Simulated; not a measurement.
Formation energy of La2NiO4

Method: PBE, scalar-relativistic; collinear spin; PAW, 420 eV, 10×10×10 k-mesh, Gaussian smearing of 0.05 eV. The datasets are the program's generated set soft_2.

The chain of runs began from a cell as deposited in COD, expanded in volume.

The structure is tetragonal, space group I4/mmm (No. 139). Conventional cell: a = 3.851 Å, b = 3.851 Å, c = 12.787 Å, α = 90.00°, β = 90.00°, γ = 90.00°. La (site symmetry 4mm) is surrounded by 5 O at 2.34 to 2.60 Å. Ni (site symmetry 4/mmm) has 4 O at 1.93 Å as nearest neighbours. Around O (site symmetry mmm) lie 2 Ni at 1.93 Å. Around O (site symmetry 4mm) lie 1 Ni at 2.31 Å and 1 La at 2.34 Å. (Neighbours are counted to 15 % beyond the shortest distance.)

The elements were computed in their standard states (gases as isolated molecules) with the same datasets, cutoff and functional. The compound's run is ferromagnetic, with site spin moments Ni 0.96; O 0.07 μB. Total energies depend on the potentials used, so only differences within one code and one set of settings carry meaning.

Energy of the relaxed cell (7 atoms, smearing extrapolated to zero): -20617.762 eV. Elements, in eV/atom: La -6250.096, Ni -5839.721, O -564.968.

Question: What is the formation energy?

Answer: [-20617.762 − (2 × -6250.096 + 1 × -5839.721 + 4 × -564.968)] / 7 = -2.57 eV/atom, or -248 kJ per mole of atoms.

The value is for 0 K, without zero-point energy and without any correction for the binding of gas molecules. Uncorrected semilocal values for oxides, chalcogenides and halides often miss by tenths of an eV an atom. A negative value shows stability against the elements alone, not against other compounds or structures.

For elements this heavy, spin–orbit coupling would shift levels and gaps; it isn't included here. The run wasn't fully tested for a lower electronic state. Site moments are of spin, integrated over atomic spheres. No antiparallel order was tried.

The run behind this (7 atoms in its input, 2 SCF iterations) needed 27 s (wall time) on 4 threads of AMD EPYC 9R45 (Zen 5), with a peak memory of 1.9 GiB. The command was `dft run input.yaml --threads 4 --pin off --max-ram 8192MiB --backend cpu --events-out ev --progress --plain --runs-dir out`. The host was shared, and the program was a development build.
